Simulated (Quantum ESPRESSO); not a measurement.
Runs of Quantum ESPRESSO 7.5 on K2S. The structure is cubic, space group Fm-3m (No. 225). Conventional cell: a = 7.414 Å, b = 7.414 Å, c = 7.414 Å, α = 90.00°, β = 90.00°, γ = 90.00°. K (site symmetry -43m) has 4 S at 3.21 Å as nearest neighbours. S (site symmetry m-3m) has 8 K at 3.21 Å as nearest neighbours. The cell is a database's computed one.

```csv
level,potentials or basis,cutoff (eV),form of the LDA correlation,pressure (GPa)
WC,PseudoDojo 0.4.1 SR PBE standard,1007,-,-0.5
PBE,PseudoDojo 0.4.1 SR PBE standard,1007,-,(a)
BLYP,PseudoDojo 0.4.1 SR PBE standard,1007,-,1.2
AM05,PseudoDojo 0.4.1 SR PBE standard,1007,-,(b)
PBEsol,PseudoDojo 0.4.1 SR PBEsol standard,1007,-,-0.6
LDA,PseudoDojo 0.4.1 SR LDA standard,980,PW92,-1.8
```

Alike in all rows: task dielectric tensor; no spin polarisation; cell as given; k mesh 4 × 4 × 4, shifted; smearing fermi-dirac 0.05 eV.

Fill in the values left out.

(a) 0.4; (b) 0.0.

Caveats: the potentials were made for another functional, which shifts forces and pressure (some runs).

Cost: 6 timed runs behind this (inputs of 3 atoms) needed 3 to 6.2 min of wall time each (median 5.5 min), on one thread of Intel Xeon Platinum 8375C (Ice Lake). The hosts were shared with other jobs, which can slow a run.
